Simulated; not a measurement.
# TiS2 (P-3m1): notebook

Aim: see how the results for TiS2 move with the level of theory and the settings. Levels: revPBE+D3(BJ), revPBE+D4, BLYP+D3(BJ), BLYP+D4, PBE. Tasks: relaxation of cell and atoms, single point.

Everything below comes from runs of the program. Logs are shortened: lines on timing, memory, paths and dates and some standing lists are left out, and cuts for length are marked.

## Step 1: Starting point

Symmetry: P-3m1, No. 164, trigonal system. Conventional cell: a = 3.412 Å, b = 3.412 Å, c = 5.695 Å, α = 90.00°, β = 90.00°, γ = 120.00°. Around Ti (site symmetry -3m) lie 6 S at 2.43 Å. S (site symmetry 3m) is surrounded by 3 Ti at 2.43 Å.

## Step 2: Relaxation of cell and atoms, revPBE+D3(BJ)

input.yaml reads:

```yaml
crystal:
  lattice:
    - [3.412, 0.0, 0.0]
    - [-1.706, 2.9548786777, 0.0]
    - [0.0, 0.0, 5.695]
  atoms:
    - { symbol: Ti, position: [0.0, 0.0, 0.0] }
    - { symbol: S, position: [0.6666666667, 0.3333333333, 0.75] }
    - { symbol: S, position: [0.3333333333, 0.6666666667, 0.25] }
hamiltonian:
  xc: revpbe
  pseudopotentials: { kind: paw }
  dispersion: d3bj
kpoints:
  mp_grid: { grid: [9, 9, 5] }
scf:
  occupations: { method: fermi_dirac, width: 0.05 }
output:
  forces: true
  stress: true
relax:
  f_tol: 0.01
  max_steps: 40
  cell: { stress_tol: 0.05 }
```

Potentials or basis: built-in PAW.

Launch:

```sh
$ dft run input.yaml --threads 2 --pin off --max-ram 5632MiB --backend cpu --events-out ev --progress --plain --runs-dir out
```

Standard output:

```text
Warning: RAYON_NUM_THREADS=2 ignored (pool sized by the plan → 2); use --threads N
Engine: dft, x86_64-unknown-linux-gnu
Pseudopotentials: kind: paw
Pseudopotential: Ti, paw, valence charge 12, recommended cutoff 420 eV (normal), Ti.paw
Pseudopotential: S, paw, valence charge 6, recommended cutoff 420 eV (normal), S.paw
Functional definition: revPBE
  parameter kappa = 1.245
  parameter beta = 0.06672455060314922
  exchange = pbe_x(kappa = kappa, mu = beta*pi^2/3)
  correlation = pbe_c(beta = beta)
Crystal: 3 atoms, lattice volume = 57.417 Å³
Basis set: ecut = 420 eV, 1123 PW (Γ), exchange–correlation on 48×48×80 points (8 copies of the dense FFT grid, shifted against one another)
Bands: 16, of which v1, the nominal top of the filled ones, is band 12 counted from 1 (11 counted from 0)
Symmetry: 12 space group operations
Space group: P-3m1 (ITA 164), of the structure as read, at distance tolerance 3.9e-5 Å
k-points: 50 of 405
Non-local potential: Ti, projectors of the file, l = 0: 3, l = 1: 2, l = 2: 3, l = 3: 1
Non-local potential: S, projectors of the file, l = 0: 2, l = 1: 2, l = 2: 2
PAW form: soft (Blöchl's): semilocal exchange-correlation on the pseudo side does not see the compensation charge
PAW frozen core: Ti, regenerated for the run's functional, and the local potential with it (the file was generated under x = pbe(κ = 0.804, μ = 0.2195149727645171), c = pbe(β = 0.06672455060314922))
PAW frozen core: S, regenerated for the run's functional, and the local potential with it (the file was generated under x = pbe(κ = 0.804, μ = 0.2195149727645171), c = pbe(β = 0.06672455060314922))
PAW one-centre angular grid: Ti, 590 points (default); XC on 64 Gauss nodes
PAW one-centre angular grid: S, 110 points (default); XC on 64 Gauss nodes
Initial density: superposition of atomic densities (neutral atoms: chi_scale 0, normalization atom), corrected by the library's trained network
Initial wavefunctions: pseudopotential atomic-orbital guess
Functional: x = revpbe(κ = 1.245, μ = 0.2195149727645171), c = pbe(β = 0.06672455060314922)
SCF iter   1: F=—  HF=-4317.939811 eV  |F-HF|=—  |Δ(HF+E_count)|=         —  Δρ=5.11e-3  dr2=2.73e-2  ethr=1.77e-3  ⟨swp⟩=5.0  Hψ=4345  notcnv=0
preconditioner: auto → Kerker (q_TF=auto, 2.359 Å⁻¹)  [metal: Δε(μ)=0.063 eV  Ē_g=7.035 eV  σ=0.050 eV  W_gap=0.30  n_scr=10 (ndim 8)  ℏωp=19.6 eV  f_vac=0.009  D(μ)=0.45/eV (n_scr^D=2)]
SCF iter   2: F=—  HF=-4317.937928 eV  |F-HF|=—  |Δ(HF+E_count)|=   1.88e-3  Δρ=2.75e-3  dr2=7.98e-3  ethr=1.14e-4  ⟨swp⟩=1.4  Hψ=1242  notcnv=0
SCF iter   3: F=—  HF=-4317.937649 eV  |F-HF|=—  |Δ(HF+E_count)|=   2.79e-4  Δρ=3.00e-4  dr2=7.25e-5  ethr=3.32e-5  ⟨swp⟩=2.0  Hψ=885  notcnv=0
SCF iter   4: F=—  HF=-4317.937685 eV  |F-HF|=—  |Δ(HF+E_count)|=   3.56e-5  Δρ=5.81e-5  dr2=2.46e-6  ethr=3.02e-7  ⟨swp⟩=2.4  Hψ=1166  notcnv=0
SCF iter   5: F=—  HF=-4317.937688 eV  |F-HF|=—  |Δ(HF+E_count)|=   3.21e-6  Δρ=2.09e-5  dr2=5.22e-7  ethr=1.02e-8  ⟨swp⟩=2.1  Hψ=1150  notcnv=0
SCF iter   6: F=-4317.937689 eV  HF=-4317.937689 eV  |F-HF|=4.79e-8  |Δ(HF+E_count)|=   9.81e-7  Δρ=7.10e-6  dr2=8.86e-8  ethr=4.17e-10  ⟨swp⟩=3.1  Hψ=3095  notcnv=0
SCF 1 converged in 6 iterations: F = -4317.937689 eV  dr2 = 8.86e-8
relax step   1: F+E_penalty+E_count = -4317.93768916 eV  Δ(F+E_penalty+E_count) = +0.000e0 eV  max|allowed force component| = 5.550e-2 eV/Å  Δτ_max = 0.0000 Å  P = -4.244 GPa  Ω = 57.417 Å³  (6 SCF iters, dr2 threshold 1.00e-7 eV, accepted)
[... 24 lines left out ...]
relax step   6: F+E_penalty+E_count = -4318.02202617 eV  Δ(F+E_penalty+E_count) = -1.585e-5 eV  max|allowed force component| = 8.580e-5 eV/Å  Δτ_max = 0.0008 Å  P = -0.002 GPa  Ω = 51.449 Å³  energy of the carried Pulay correction = +4.424e-4 eV  (6 SCF iters, dr2 threshold 2.08e-8 eV, accepted)
[... 11 lines left out ...]
relax step   7: F+E_penalty+E_count = -4318.02138740 eV  Δ(F+E_penalty+E_count) = +6.388e-4 eV  max|allowed force component| = 2.803e-4 eV/Å  Δτ_max = 0.0000 Å  P = +0.011 GPa  Ω = 51.449 Å³  stress off target by 1.16e-2 GPa  SCF on the basis re-selected at this cell (its energy is not comparable with the rows above)  (6 SCF iters)
basis re-selected at this cell: Δ(F+E_penalty+E_count) = +6.388e-4 eV, ΔP = +0.013 GPa vs the last step (what re-selecting the basis moved, of the pressure what is left beyond the Pulay correction that the steps carried, after the strain that the cell walked since its last selection, with what the two solves' SCF thresholds leave and, on support functions, any second-order correction that the steps lacked; it is no measure of the basis error at this ecutwfc). The dense FFT grid was sized anew with the basis: this SCF ran on 24×24×36 points, the steps before it on 24×24×40, so part of this shift can come from that change (see relax.cell in the input reference). This SCF's stress stands 1.16e-2 GPa from its target on what of the cell is left free (relax.cell.stress_tol is 5.00e-2 GPa) and its largest allowed force component is 2.80e-4 eV/Å (relax.f_tol is 1.00e-2 eV/Å): within both
SCF converged after 6 iterations
Free energy (F): -4318.021387 eV
Harris-Foulkes:  -4318.021387 eV  (|F-HF|=3.64e-12)
Internal energy: -4318.016516 eV  (E = F + TS)
E sigma→0 (E₀):  -4318.018952 eV
Entropy (-TS):   -0.004871 eV (-1.624 meV/atom)
Fermi energy:    9.499030 eV
--- Per-component energies (eV) ---
  E_band       = -176.959095
  E_kinetic    = 488.563933
  E_local      = -1384.644000  (includes V_loc(G=0)·N_el)
  E_nonlocal   = 61.693428
  E_hartree    = 567.528171
  E_xc         = -294.063792
  E_vxc        = -299.422286  (∫ρ·V_xc dr)
  E_paw        = -2254.767618  (= ΣΔE_a)
  E_vpaw       = -178.206517  (= ΣTr[D̂ρ^β])
  E_aug_tail   = 0.000137  (compensation charges beyond the density's cutoff)
  E_ewald      = -1499.697613
  E_disp       = -2.536339  (pairwise vdW)
  E_core_change = -0.092824  (= ΣΔE_core)
  E_smearing   = -0.004871  (= −TS)
  E_closure    = -0.000000  (closes the sum)
  Σ components = -4318.021387   (vs F -4318.021387, Δ=0.00e0)
--- Forces (eV/Å), atoms counted from 1 ---
  atom   1  Ti     0.00000000     0.00000000     0.00000000
  atom   2  S      0.00000000    -0.00000000    -0.00028029
  atom   3  S     -0.00000000     0.00000000     0.00028029
  max |Σ_I F_I| component: 2.78e-17 eV/Å
--- Stress (GPa, compression-positive) ---
        0.011591       0.000000       0.000000
        0.000000       0.011591      -0.000000
        0.000000      -0.000000       0.010609
  P = ⅓ Tr σ = 0.0113 GPa (0.113 kbar)
--- Relaxed structure (6 steps of the walk, 6 accepted, 1 SCFs on fresh bases) ---
  F+E_penalty+E_count = -4318.02138740 eV   max|allowed force component| = 2.803e-4 eV/Å   (the final SCF, on the basis selected at the relaxed cell)
  cell:  # Å, volume = 51.4486 Å³
    - [3.3289367910811203, -3.5403073385173245e-33, -3.144987242603915e-17]
    - [-1.6644683955405601, 2.8829438286689006, 1.5724936213019595e-17]
    - [-5.249326596326843e-17, 2.314728523681386e-32, 5.360824245740042]
  atoms:
    - { symbol: Ti, position: [-9.435135451298971e-35, -9.957745449216422e-36, 1.624558127926773e-18] }
    - { symbol: S, position: [0.6666666666666667, 0.33333333333333337, 0.7321325163648503] }
    - { symbol: S, position: [0.33333333333333337, 0.6666666666666667, 0.26786748363514973] }
```

It took 7.2 s on 2 threads of Intel Xeon Platinum 8488C (Sapphire Rapids), shared host; peak memory 0.44 GiB.

What came out:

| Property | Result |
| --- | --- |
| Free energy | -4318.0214 eV |
| Relaxed volume | 17.15 Å³/atom |
| Relaxed cell | a = 3.329 Å, b = 3.329 Å, c = 5.361 Å, α = 90.00°, β = 90.00°, γ = 120.00° |
| Space group after relaxing (to 0.05 Å) | P-3m1 (No. 164) |
| Energy gained by relaxing | 27.9 meV/atom |
| Ionic steps | 7 |
| Pressure after relaxing | 0.0 GPa |

The path:
| step | energy change (eV) | largest force (eV/Å) | volume (Å³) |
| --- | --- | --- | --- |
| 1 | 0.0000 | 0.0555 | 57.42 |
| 2 | -0.0714 | 0.3553 | 51.15 |
| 3 | -0.0826 | 0.1282 | 51.40 |
| 4 | -0.0843 | 0.0076 | 51.35 |
| 5 | -0.0843 | 0.0028 | 51.50 |
| 6 | -0.0843 | 0.0001 | 51.45 |
| 7 | -0.0837 | 0.0003 | 51.45 |

Final structure:
```cif
data_structure
_symmetry_space_group_name_H-M 'P 1'
_symmetry_Int_Tables_number 1
_cell_length_a 3.3289
_cell_length_b 3.3289
_cell_length_c 5.3608
_cell_angle_alpha 90.000
_cell_angle_beta 90.000
_cell_angle_gamma 120.000
_cell_volume 51.45
loop_
_atom_site_label
_atom_site_type_symbol
_atom_site_fract_x
_atom_site_fract_y
_atom_site_fract_z
_atom_site_occupancy
Ti1 Ti 0.00000 0.00000 0.00000 1
S1 S 0.66667 0.33333 0.73213 1
S2 S 0.33333 0.66667 0.26787 1
```

Caveat: the plane-wave basis is chosen anew once the cell has moved, so the energies of steps on either side of that aren't comparable; the volume moved by -10 % from the deposited cell, more than functionals usually miss; the PAW data sets come from PBE, with cores solved anew for the run's functional, which leaves a small shift of forces and pressure.

## Step 3: Relaxation of cell and atoms, revPBE+D4

input.yaml: that of step 2 with these lines changed.

```diff
@@ -12,3 +12,3 @@
   pseudopotentials: { kind: paw }
-  dispersion: d3bj
+  dispersion: d4
 kpoints:
```

Potentials or basis: built-in PAW.

Launch:

```sh
$ dft run input.yaml --threads 2 --pin off --max-ram 5632MiB --backend cpu --events-out ev --progress --plain --runs-dir out
```

Run time: 5.6 s. Hardware: 2 threads of Intel Xeon Platinum 8488C (Sapphire Rapids), shared host; peak memory 0.43 GiB.

The run converged. Its results:

| Quantity | Value |
| --- | --- |
| Free energy | -4317.4150 eV |
| Relaxed volume | 17.91 Å³/atom |
| Relaxed cell | a = 3.362 Å, b = 3.362 Å, c = 5.489 Å, α = 90.00°, β = 90.00°, γ = 120.00° |
| Space group after relaxing (to 0.05 Å) | P-3m1 (No. 164) |
| Energy gained by relaxing | 9.6 meV/atom |
| Ionic steps | 6 |
| Pressure after relaxing | 0.0 GPa |

The path:
```
step  energy change (eV)  largest force (eV/Å)  volume (Å³)
   1              0.0000                0.1156        57.42
   2             -0.0191                0.2767        52.69
   3             -0.0279                0.0730        54.06
   4             -0.0290                0.0030        53.80
   5             -0.0291                0.0017        53.72
   6             -0.0287                0.0016        53.72
```

Final structure:
```xyz
3
Lattice="3.3616 0.0000 0.0000 -1.6808 2.9113 0.0000 0.0000 0.0000 5.4887" Properties=species:S:1:pos:R:3 pbc="T T T"
Ti    0.0000    0.0000    0.0000
S     1.6808    0.9704    4.0620
S     0.0000    1.9408    1.4268
```

Caveat: the plane-wave basis is chosen anew once the cell has moved, so the energies of steps on either side of that aren't comparable; the PAW data sets come from PBE, with cores solved anew for the run's functional, which leaves a small shift of forces and pressure.

## Step 4: Relaxation of cell and atoms, BLYP+D3(BJ)

input.yaml: that of step 3 with these lines changed.

```diff
@@ -10,5 +10,5 @@
 hamiltonian:
-  xc: revpbe
+  xc: blyp
   pseudopotentials: { kind: paw }
-  dispersion: d4
+  dispersion: d3bj
 kpoints:
```

Launch:

```sh
$ dft run input.yaml --threads 2 --pin off --max-ram 5632MiB --backend cpu --events-out ev --progress --plain --runs-dir out
```

Run time: 5 s. Hardware: 2 threads of Intel Xeon Platinum 8488C (Sapphire Rapids), shared host; peak memory 0.43 GiB.

The run converged. Its results:

- Free energy: -4325.6510 eV
- Relaxed volume: 17.84 Å³/atom
- Relaxed cell: a = 3.383 Å, b = 3.383 Å, c = 5.401 Å, α = 90.00°, β = 90.00°, γ = 120.00°
- Space group after relaxing (to 0.05 Å): P-3m1 (No. 164)
- Energy gained by relaxing: 14.2 meV/atom
- Ionic steps: 6
- Pressure after relaxing: 0.0 GPa

The path:
| step | energy change (eV) | largest force (eV/Å) | volume (Å³) |
| --- | --- | --- | --- |
| 1 | 0.0000 | 0.0458 | 57.42 |
| 2 | -0.0335 | 0.2989 | 52.87 |
| 3 | -0.0414 | 0.0967 | 53.45 |
| 4 | -0.0428 | 0.0040 | 53.49 |
| 5 | -0.0429 | 0.0005 | 53.53 |
| 6 | -0.0425 | 0.0006 | 53.53 |

Final structure:
```
Ti S
1.0
     3.38293    0.00000    0.00000
    -1.69146    2.92970    0.00000
     0.00000    0.00000    5.40102
Ti S
1 2
Direct
  0.00000 0.00000 0.00000
  0.66667 0.33333 0.73680
  0.33333 0.66667 0.26320
```

Caveat: the plane-wave basis is chosen anew once the cell has moved, so the energies of steps on either side of that aren't comparable; the PAW data sets come from PBE, with cores solved anew for the run's functional, which leaves a small shift of forces and pressure.

## Step 5: Relaxation of cell and atoms, BLYP+D4

input.yaml: that of step 4 with these lines changed.

```diff
@@ -12,3 +12,3 @@
   pseudopotentials: { kind: paw }
-  dispersion: d3bj
+  dispersion: d4
 kpoints:
@@ -20,2 +20,6 @@
   stress: true
+  write_density: true
+  write_potential: true
+  elf: true
+  volumetric_format: npy
 relax:
```

Launch:

```sh
$ dft run input.yaml --threads 2 --pin off --max-ram 5632MiB --backend cpu --events-out ev --progress --plain --runs-dir out
```

Wall time 4.4 s (2 threads of Intel Xeon Platinum 8488C (Sapphire Rapids), shared host); peak memory 0.45 GiB.

Results (log left out):

| Property | Result |
| --- | --- |
| Free energy | -4324.8193 eV |
| Relaxed volume | 18.93 Å³/atom |
| Relaxed cell | a = 3.426 Å, b = 3.426 Å, c = 5.588 Å, α = 90.00°, β = 90.00°, γ = 120.00° |
| Space group after relaxing (to 0.05 Å) | P-3m1 (No. 164) |
| Energy gained by relaxing | 1.1 meV/atom |
| Ionic steps | 4 |
| Pressure after relaxing | 0.0 GPa |
| Band gap on the k mesh | none (metal or under the smearing width) |

Forces in eV/Å, atoms in the order of the input:
```
Ti   0.000  0.000  0.000
S    0.000  0.000 -0.002
S    0.000  0.000  0.002
```

Step by step:
```csv
step,energy change (eV),largest force (eV/Å),volume (Å³)
1,0.0000,0.0106,57.42
2,-0.0035,0.0082,56.81
3,-0.0035,0.0021,56.80
4,-0.0034,0.0021,56.80
```

Final structure:
```
Ti S
1.0
     3.42596    0.00000    0.00000
    -1.71298    2.96697    0.00000
     0.00000    0.00000    5.58825
Ti S
1 2
Direct
  0.00000 0.00000 0.00000
  0.66667 0.33333 0.74718
  0.33333 0.66667 0.25282
```

Levels at points of the mesh, in eV from the Fermi level:
```tsv
k point	band 9	band 10	band 11	band 12	band 13	band 14	band 15	band 16
(0.00, 0.00, 0.00)	-2.87	-0.02	-0.02	0.07	0.42	0.42	0.90	3.30
```

Caveat: the plane-wave basis is chosen anew once the cell has moved, so the energies of steps on either side of that aren't comparable; pairwise dispersion overbinds metals, which lowers pressure and volume; the PAW data sets come from PBE, with cores solved anew for the run's functional, which leaves a small shift of forces and pressure.

## Step 6: Single point, PBE

input.yaml: that of step 5 with these lines changed.

```diff
@@ -10,5 +10,4 @@
 hamiltonian:
-  xc: blyp
+  xc: pbe
   pseudopotentials: { kind: paw }
-  dispersion: d4
 kpoints:
@@ -16,3 +15,3 @@
 scf:
-  occupations: { method: fermi_dirac, width: 0.05 }
+  occupations: { method: gaussian, width: 0.029 }
 output:
@@ -20,2 +19,3 @@
   stress: true
+  eigenvalues: true
   write_density: true
@@ -24,5 +24 @@
   volumetric_format: npy
-relax:
-  f_tol: 0.01
-  max_steps: 40
-  cell: { stress_tol: 0.05 }
```

Potentials or basis: built-in PAW.

Launch:

```sh
$ dft run input.yaml --threads 2 --pin off --max-ram 5632MiB --backend cpu --events-out ev --progress --plain --runs-dir out
```

Wall time 1.2 s (2 threads of Intel Xeon Platinum 8488C (Sapphire Rapids), shared host); peak memory 0.42 GiB.

Results (log left out):

```
Free energy            : -4307.6624 eV
Pressure               : 0.4 GPa
Largest force          : 0.133 eV/Å
Band gap on the k mesh : none (metal or under the smearing width)
```

Forces on the atoms (eV/Å):
```
Ti   0.000  0.000  0.000
S    0.000  0.000  0.133
S    0.000  0.000 -0.133
```

Stress tensor (GPa, compression positive):
```
0.01 0.00 0.00
0.00 0.01 0.00
0.00 0.00 1.15
```

Levels at points of the mesh, in eV from the Fermi level:
| k point | band 10 | band 11 | band 12 | band 13 | band 14 | band 15 |
| --- | --- | --- | --- | --- | --- | --- |
| (0.00, 0.00, 0.00) | -0.02 | 0.07 | 0.07 | 0.49 | 0.49 | 0.91 |

## Step 7: Overview

| task | level | cell | smearing | gap on the mesh (eV) | pressure (GPa) | relaxed volume (Å³/atom) |
| --- | --- | --- | --- | --- | --- | --- |
| relaxation of cell and atoms | revPBE+D3(BJ) | relaxed | fermi-dirac 0.05 eV | - | 0.0 | 17.15 |
| relaxation of cell and atoms | revPBE+D4 | relaxed | fermi-dirac 0.05 eV | - | 0.0 | 17.91 |
| relaxation of cell and atoms | BLYP+D3(BJ) | relaxed | fermi-dirac 0.05 eV | - | 0.0 | 17.84 |
| relaxation of cell and atoms | BLYP+D4 | relaxed | fermi-dirac 0.05 eV | none | 0.0 | 18.93 |
| single point | PBE | as given | gaussian 0.029 eV | none | 0.4 | - |

Alike in all rows: potentials or basis built-in PAW; no spin polarisation; k mesh 9 × 9 × 5; cutoff (eV) 420.

Caveats: the plane-wave basis is chosen anew once the cell has moved, so the energies of steps on either side of that aren't comparable (some runs); the PAW data sets come from PBE, with cores solved anew for the run's functional, which leaves a small shift of forces and pressure (some runs); the volume moved by -10 % from the deposited cell, more than functionals usually miss (some runs); pairwise dispersion overbinds metals, which lowers pressure and volume (some runs).

Absolute energies hang on the potentials; compare differences alone.
